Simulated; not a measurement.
All numbers below come from DFT PBE, scalar-relativistic, plane waves, PAW. All cells share a 420 eV cutoff and Γ-centred k meshes spaced at most about 0.3 Å⁻¹ (about 0.25 or finer for metals, 2π included). No spin polarisation.

All energies are static (0 K, no zero-point motion).

Problem. Which of these relaxed structures of YSi₂ is the lowest in energy?
A. Space group P4/mmm (No. 123), tetragonal, a = 3.749 Å, c = 4.531 Å. Y has 8 Si at 2.94 Å; Si has 4 Si at 2.65 Å and 4 Y at 2.94 Å.
B. Space group P4/nmm (No. 129), tetragonal, a = 4.234 Å, c = 6.510 Å. Y is surrounded by 9 Si at 2.98–3.10 Å, 1 Si at 3.53 Å and 4 Y at 3.71 Å; around Si on a site of symmetry -4m2 lie 4 Si at 2.52 Å, 4 Si at 2.99 Å and 4 Y at 3.03 Å; Si on a site of symmetry 4mm is surrounded by 4 Si at 2.52 Å, 5 Y at 2.98–3.10 Å and 1 Y at 3.53 Å.
C. Space group P6/mmm (No. 191), hexagonal, a = 4.099 Å, c = 3.964 Å. Around Y lie 12 Si at 3.09 Å; around Si lie 3 Si at 2.37 Å and 6 Y at 3.09 Å.

Solution. C. The next of these, A, lies 169 meV/atom higher. Forms: C AlB2 type, P6/mmm; A P4/mmm; B P4/nmm. Counting Si atoms around Y (those within 1.25 times the shortest such distance or 1.15 times the sum of covalent radii, 1.27 where that leaves under three; a plus sign parts nearer from farther groups): C has Y 12; A has Y 8; B has Y 9+1. C holds Si–Si nets (shortest 2.37 Å); B holds Si–Si nets (shortest 2.52 Å) (bonds between like non-metal atoms; other contacts aren't counted). Origin: A and B, invented; C, reached from a cell as deposited in COD, among other starts.

Cells relaxed within their symmetry can be saddle points. Some candidate types were left out of the draw beforehand, so a known form may be missing.
